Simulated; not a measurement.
Convergence test, In₂Se₃

These are results of DFT PBEsol, scalar-relativistic, plane waves, PAW, not measurements.

```yaml
crystal:
  lattice:
    - [3.97541, 0.00000, 0.00000]
    - [1.98610, 3.44403, 0.00000]
    - [0.01644, 0.02833, 9.86408]
  atoms:
    - { symbol: In, position: [0.33315, 0.33417, 0.81037] }
    - { symbol: In, position: [0.66685, 0.66583, 0.18963] }
    - { symbol: Se, position: [0.00000, 0.00000, 0.00000] }
    - { symbol: Se, position: [0.33344, 0.33118, 0.32365] }
    - { symbol: Se, position: [0.66656, 0.66882, 0.67635] }
```

- Γ-centred k-mesh: 10×10×4
- occupation rule: Gaussian smearing, 0.01 eV
- spin treatment: unpolarised
- valence charge of the PAW sets: In 13, Se 16

The atoms stay fixed while the plane-wave cutoff is varied. ΔE is the energy extrapolated to zero smearing, less that of the reference run (850 eV). The cell isn't necessarily relaxed at this level. Pressure is positive in compression and holds a correction for the finite cutoff (Pulay stress).

Times are rough; the reference took 98 s on 1 thread of Intel(R) Xeon(R) 6975P-C (Granite Rapids), on a shared host, peak memory 2.2 GiB.

Tried: 150, 200, 250, 300, 350, 380, 420, 460, 520, 600, 700, 850 eV. From which plane-wave cutoff on does the energy per atom stay within 100, 10 and 1 meV of the reference?

300 for 100 meV, 350 for 10 meV, 460 for 1 meV. The reference itself isn't shown to be converged. At 350 eV, where the energy is within 10 meV, force components already agree to within 0.003 eV/Å, where the largest force is 0.119 eV/Å.

```
cutoff (eV)  ΔE (meV/atom) P (GPa) largest change of a force component (eV/Å) gap on mesh (eV) plane waves at Γ  wall time (s)
        150          31099    -1.23                                       2.665             0.000               543              8
        200           5000     0.46                                       0.310             0.175               865             11
        250            609    -0.87                                       0.028             0.202              1213             15
        300           44.3    -0.95                                       0.010             0.190              1599             18
        350           2.92    -0.99                                       0.003             0.188              1975             24
        380           1.81    -1.00                                       0.002             0.188              2265             27
        420           1.16    -1.01                                       0.001             0.188              2667             40
        460           0.57    -1.01                                       0.000             0.188              2981             46
        520           0.27    -1.01                                       0.000             0.188              3683             44
        600           0.13    -1.02                                       0.000             0.188              4471             55
        700           0.04    -1.02                                       0.000             0.188              5713             71
        850           0.00    -1.02                                       0.000             0.189              7649             98
```